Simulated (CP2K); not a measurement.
Input of a CP2K 2026.2 run:

Contents of ag3pd4_workfunction.inp:

```
&GLOBAL
  PROJECT ag3pd4_workfunction
  RUN_TYPE ENERGY_FORCE
  PRINT_LEVEL LOW
&END GLOBAL
&FORCE_EVAL
  METHOD QS
  &DFT
    BASIS_SET_FILE_NAME BASIS_MOLOPT_UZH
    POTENTIAL_FILE_NAME POTENTIAL_UZH
    &MGRID
      CUTOFF 500
      REL_CUTOFF 60
      NGRIDS 4
    &END MGRID
    &QS
      METHOD GPW
      EPS_DEFAULT 1.0E-10
    &END QS
    &KPOINTS
      SCHEME MONKHORST-PACK 11 11 1
      GAMMA_CENTERED T
      SYMMETRY T
      SYMMETRY_BACKEND SPGLIB
    &END KPOINTS
    &SCF
      SCF_GUESS ATOMIC
      EPS_SCF 1.0E-6
      MAX_SCF 100
      ADDED_MOS 41
      CHOLESKY OFF
      EPS_EIGVAL 1.0E-7
      &DIAGONALIZATION ON
        ALGORITHM STANDARD
      &END DIAGONALIZATION
      &MIXING ON
        METHOD BROYDEN_MIXING
        ALPHA 0.2
        BETA 1.5
        NBUFFER 8
      &END MIXING
      &SMEAR ON
        METHOD FERMI_DIRAC
        ELECTRONIC_TEMPERATURE 580.23
      &END SMEAR
    &END SCF
    &XC
      &XC_FUNCTIONAL
        &GGA_X_PBE
        &END GGA_X_PBE
        &GGA_C_PBE
        &END GGA_C_PBE
      &END XC_FUNCTIONAL
    &END XC
    &PRINT
      &KPOINTS ON
      &END KPOINTS
      &MULLIKEN ON
      &END MULLIKEN
      &MO ON
        ENERGIES T
        OCCUPATION_NUMBERS T
        &EACH
          QS_SCF 0
        &END EACH
        ADD_LAST NUMERIC
      &END MO
      &LOWDIN ON
      &END LOWDIN
      &HIRSHFELD ON
        SHAPE_FUNCTION DENSITY
      &END HIRSHFELD
      &E_DENSITY_CUBE ON
        STRIDE 2
      &END E_DENSITY_CUBE
      &V_HARTREE_CUBE ON
        STRIDE 2
      &END V_HARTREE_CUBE
      &ELF_CUBE ON
        STRIDE 2
      &END ELF_CUBE
    &END PRINT
  &END DFT
  &SUBSYS
    &CELL
      A 2.8238856325 0.0000000000 0.0000000000
      B -1.4119428162 2.4455566951 0.0000000000
      C 0.0000000000 0.0000000000 28.9030660041
      PERIODIC XYZ
    &END CELL
    &COORD
      SCALED
      Pd  0.3333333333 0.6666666667 0.2594880418
      Ag  0.6666666667 0.3333333333 0.3396586945
      Pd  0.0000000000 0.0000000000 0.4198293473
      Ag  0.3333333334 0.6666666667 0.5000000000
      Pd  0.6666666667 0.3333333334 0.5801706527
      Ag  0.0000000000 0.0000000000 0.6603413055
      Pd  0.3333333334 0.6666666667 0.7405119582
    &END COORD
    &KIND Pd
      BASIS_SET TZVP-MOLOPT-PBE-GTH-q18
      POTENTIAL GTH-PBE-q18
    &END KIND
    &KIND Ag
      BASIS_SET TZVP-MOLOPT-PBE-GTH-q11
      POTENTIAL GTH-PBE-q11
    &END KIND
    &PRINT
      &ATOMIC_COORDINATES ON
      &END ATOMIC_COORDINATES
      &CELL ON
      &END CELL
    &END PRINT
  &END SUBSYS
  &PRINT
    &FORCES ON
    &END FORCES
  &END PRINT
&END FORCE_EVAL
```

Potentials or basis: POTENTIAL_UZH Pd GTH-PBE-q18, Ag GTH-PBE-q11; TZVP-MOLOPT-PBE-GTH basis.

Command:

```sh
$ OMP_NUM_THREADS=1 mpirun -n 2 cp2k.psmp -i ag3pd4_workfunction.inp -o ag3pd4_workfunction.out
```

**Question.** Estimate the Mulliken charges.

**Answer.** Pd -0.07, -0.13; Ag +0.14, +0.13 e.

**Question.** Predict the Hirshfeld charges.

**Answer.** Pd +0.03, +0.08; Ag -0.07, -0.08 e.

**Question.** What does it give for the work function of the lower face?

**Answer.** 5.37 eV.

Forces in eV/Å, atoms in the order of the input:
```
Pd   0.000  0.000 -0.093
Ag   0.000  0.000 -0.106
Pd   0.000  0.000  0.029
Ag   0.000  0.000  0.000
Pd   0.000  0.000 -0.029
Ag   0.000  0.000  0.106
Pd   0.000  0.000  0.093
```

Cost: the CP2K run behind this needed 4 min of wall time on 2 MPI ranks of Arm Neoverse V2. The host was shared, so the time is rough.
